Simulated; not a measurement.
# InGa3N4: the cost of one run

Program: an electronic-structure code. Level of theory: DFT PBEsol, scalar-relativistic, plane waves, PAW. These are calculated values, not measurements.

1 further run of the same task is left out (set aside as unsound or not needed). Runs told in other sessions of the task aren't counted.

## Step 1: Starting point

The structure is trigonal, space group P3m1 (No. 156). Conventional cell: a = 3.264 Å, b = 3.264 Å, c = 10.713 Å, α = 90.00°, β = 90.00°, γ = 120.00°. Around In (site symmetry 3m) lie 4 N at 2.08 to 2.17 Å. Ga (site symmetry 3m) is surrounded by 4 N at 1.92 to 1.98 Å. Around Ga (site symmetry 3m) lie 4 N at 1.95 to 1.98 Å. N (site symmetry 3m) is surrounded by 1 Ga at 1.92 Å and 3 In at 2.08 Å. N (site symmetry 3m) has 4 Ga at 1.95 to 1.98 Å in its first shell of neighbours. N (site symmetry 3m) is surrounded by 3 Ga at 1.98 Å and 1 In at 2.17 Å.

As a file:

```
CELL_PARAMETERS angstrom
3.26399 0.00000 0.00000
-1.63199 2.82670 0.00000
0.00000 0.00000 10.71344
ATOMIC_POSITIONS crystal
In 0.00000 0.00000 0.99786
Ga 0.66667 0.33333 0.25936
Ga 0.66667 0.33333 0.73802
Ga 0.00000 0.00000 0.49855
N 0.66667 0.33333 0.07984
N 0.66667 0.33333 0.55610
N 0.00000 0.00000 0.31671
N 0.00000 0.00000 0.79536
```

It goes back to an entry of the Materials Project, which need not be the stable form.

This cell was relaxed beforehand with the same method: volume 12.36 Å³/atom, gap on the mesh 0.68 eV.

## Step 2: The reference cell

Reference values: F = -18271.9561 eV; pressure 0.00 GPa; largest force 0.001 eV/Å; gap on the mesh 0.68 eV. It was computed beforehand with the settings of the runs below.

## Step 3: Zone-centre phonons by finite displacements

The input, input.yaml:

```yaml
crystal:
  lattice:
    - [3.2639862976, 0.0, 0.0]
    - [-1.6319931488, 2.8266950513, 0.0]
    - [0.0, 0.0, 10.7134442917]
  atoms:
    - { symbol: In, position: [0.0, 0.0, 0.9978595313] }
    - { symbol: Ga, position: [0.6666666667, 0.3333333333, 0.2593647527] }
    - { symbol: Ga, position: [0.6666666667, 0.3333333333, 0.7380161631] }
    - { symbol: Ga, position: [0.0, 0.0, 0.4985515034] }
    - { symbol: "N", position: [0.6666666667, 0.3333333333, 0.0798371276] }
    - { symbol: "N", position: [0.6666666667, 0.3333333333, 0.5561001564] }
    - { symbol: "N", position: [0.0, 0.0, 0.3167078636] }
    - { symbol: "N", position: [0.0, 0.0, 0.7953639019] }
basis:
  ecutwfc: 420
kpoints:
  mp_grid: { grid: [12, 12, 4] }
hamiltonian:
  xc: pbesol
scf:
  occupations: { method: gaussian, width: 0.05 }
output:
  eigenvalues: true
phonons:
  method: fd
  supercell: [1, 1, 1]
  amplitude: 0.02
  eigenvectors: true
  dielectric: false
```

Started as:

```console
dft run input.yaml --threads 2 --pin off --max-ram 5120MiB --backend cpu --events-out ev --progress --plain --runs-dir out
```

What time and memory should one allow on 2 threads of Arm Neoverse V2, shared host?

About 7 min, with a peak of 0.83 GiB.
